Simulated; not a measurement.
# Two states of NbFeO₄

```yaml
crystal:
  lattice:
    - [4.98626, 0.00000, 0.00000]
    - [0.00000, 5.60055, 0.00000]
    - [-0.00485, 0.00000, 4.63167]
  atoms:
    - { symbol: Fe, position: [0.25000, 0.66870, 0.50000] }
    - { symbol: Fe, position: [0.75000, 0.33130, 0.50000] }
    - { symbol: Nb, position: [0.25000, 0.18240, 0.00000] }
    - { symbol: Nb, position: [0.75000, 0.81760, 0.00000] }
    - { symbol: O, position: [0.91900, 0.11600, 0.76700] }
    - { symbol: O, position: [0.58100, 0.11600, 0.23300] }
    - { symbol: O, position: [0.08100, 0.88400, 0.23300] }
    - { symbol: O, position: [0.41900, 0.88400, 0.76700] }
    - { symbol: O, position: [0.41800, 0.38400, 0.73800] }
    - { symbol: O, position: [0.08200, 0.38400, 0.26200] }
    - { symbol: O, position: [0.58200, 0.61600, 0.26200] }
    - { symbol: O, position: [0.91800, 0.61600, 0.73800] }
```

The numbers come from plane-wave PAW DFT: PBE, with U = 7.72 eV and J = 0.81 eV on Fe d (atomic projectors), 420 eV, 4×3×4 Γ-centred k points, cold occupations (width 0.1105 eV). Nothing was relaxed.

State A: Fe1 up, Fe2 up (collinear spin). State B: Fe1 up, Fe2 down (collinear spin).

**Question.** Which state is lower, and how do they differ?

**Answer.** State B is lower by 4.8 meV an atom at zero smearing.

```tsv
state	free energy (meV/atom)	largest moment in a small sphere (μB)	net moment (μB/cell)	gap on mesh (eV)	pressure (GPa)	largest force (eV/Å)
A	4.8	3.89	10.00	1.73	11.1	1.34
B	0.0	3.87	0.00	2.21	11.0	1.33
```

Origin: a database entry at a rescaled volume. Caveats: atoms or cell far from equilibrium; gaps of Fe, Co and Ni magnets come out low on these datasets; an odd or shifted mesh can miss the band edges, so this level's true gap may be smaller.

Of two timed runs behind this (inputs of 12 atoms), the shorter took 47 s of wall time and the longer 72 s, on 2 threads (processor not recorded). The program was a development build.
